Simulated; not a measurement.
The system is LiO.

```
O Li
1.0
     2.67161    0.00000    0.00000
     0.00000    2.67161    0.00000
     0.00000    0.00000    2.13188
O Li
1 1
Direct
  0.50000 0.50000 0.50000
  0.00000 0.00000 0.00000
```

The cell comes from a database or a generator and needn't be the stable form of this composition.

* Program: an electronic-structure code
* Task: relaxation of cell and atoms
* Functional: HSE03
* Potentials or basis: built-in PAW
* Cutoff: 420 eV (not typed: the program's choice for these potentials)
* k mesh: 5 × 5 × 6
* Occupations: fermi-dirac, width 0.05 eV
* Spin: no spin polarisation

At the start: volume 7.61 Å³/atom.

How do energy, volume and symmetry change on relaxing?

It ends after 9 steps and the volume is 7.05 Å³/atom (-7.4 %); space group P4/mmm (No. 123, to 0.05 Å).

The path:
```csv
step,energy change (eV),largest force (eV/Å),volume (Å³)
1,0.0000,0.0000,15.22
2,-0.1182,0.0000,15.03
3,-0.1473,0.0000,14.44
4,-0.1553,0.0000,14.24
5,-0.1564,0.0000,14.11
6,-0.1565,0.0000,14.11
7,-0.1558,0.0000,14.11
8,-0.1559,0.0000,14.10
9,-0.1559,0.0000,14.10
```

Final structure:
```
CELL_PARAMETERS angstrom
2.69617 0.00000 0.00000
0.00000 2.69617 0.00000
0.00000 0.00000 1.93917
ATOMIC_POSITIONS crystal
O 0.50000 0.50000 0.50000
Li 0.00000 0.00000 0.00000
```

Caveat: the k mesh is coarse (spacing up to 0.49 Å⁻¹), so the values aren't converged, least of all with exact exchange; the plane-wave basis is chosen anew once the cell has moved, so the energies of steps on either side of that aren't comparable; the pressure holds a Pulay correction of +0.7 GPa for the finite cutoff; the PAW data sets come from PBE, with cores solved anew for the run's functional, which leaves a small shift of forces and pressure.

Run time: a run of the HSE03 cell relaxation behind this (2 atoms in its input) needed 24 s of wall time on 2 threads of Arm Neoverse V2, with a peak memory of 0.5 GiB. Launch command: `dft run input.yaml --threads 2 --pin off --max-ram 5632MiB --backend cpu --events-out ev --progress --plain --runs-dir out`. The host was shared, so the time is rough. The program was a development build.
